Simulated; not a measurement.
Crystal: LaNi2As2.

```
La As Ni
1.0
    -2.05534    2.05534    5.01821
     2.05534   -2.05534    5.01821
     2.05534    2.05534   -5.01821
La As Ni
1 2 2
Direct
  0.00000 0.00000 0.00000
  0.36184 0.36184 0.00000
  0.63816 0.63816 0.00000
  0.75000 0.25000 0.50000
  0.25000 0.75000 0.50000
```

The cell is a database's computed one.

- Program: an electronic-structure code
- Task: single point
- Functional: PBEsol
- Potentials or basis: built-in PAW
- Cutoff: 420 eV (not typed: the program's choice for these potentials)
- k mesh: 9 × 9 × 9
- Occupations: fermi-dirac, width 0.05 eV
- Spin: collinear spin, ferromagnetic start
- Starting moments: [0.0, 0.0, 0.0, 1.0, 1.0] μB

On this cell: pressure -0.9 GPa; largest force 0.314 eV/Å; net moment 0.00 μB per cell; band gap on the k mesh none (metal or under the smearing width).

The same run follows on a disturbed copy (atoms moved at random, drawn with an rms of 0.05 Å):

```xyz
5
Lattice="-2.0553 2.0553 5.0182 2.0553 -2.0553 5.0182 2.0553 2.0553 -5.0182" Properties=species:S:1:pos:R:3 pbc="T T T"
La   -0.0343    0.0186   -0.0236
As   -0.0441   -0.0200    3.6379
As   -0.0259    0.0076    6.4236
Ni   -0.0588    2.0358    2.5226
Ni    2.0651    0.0404    2.5189
```

Question: What changes?

Answer: The energy (extrapolated to zero smearing) moves by +4.9 meV/atom; pressure -0.5 GPa; largest force 0.579 eV/Å; net moment 0.00 μB per cell; band gap on the k mesh none (metal or under the smearing width).

Forces in eV/Å, atoms in the order of the input:
```
La   0.001 -0.109  0.195
As   0.424  0.055  0.357
As  -0.293  0.256 -0.429
Ni   0.200 -0.038 -0.060
Ni  -0.332 -0.164 -0.063
```

Stress tensor (GPa, compression positive):
```
-0.50  0.04  0.93
 0.04 -0.54 -0.40
 0.93 -0.40 -0.49
```

Caveats: the PAW data sets come from PBE, with cores solved anew for the run's functional, which leaves a small shift of forces and pressure; the starting moments weren't kept.

Timing: of two timed runs behind this (PBEsol single point; inputs of 5 atoms), the shorter needed 34 s of wall time and the longer 4.5 min, on 2 threads of Arm Neoverse V2. Launch command: `dft run input.yaml --threads 2 --pin off --max-ram 5632MiB --backend cpu --events-out ev --progress --plain --runs-dir out`. The hosts were shared, so the times are rough. The program was a development build.
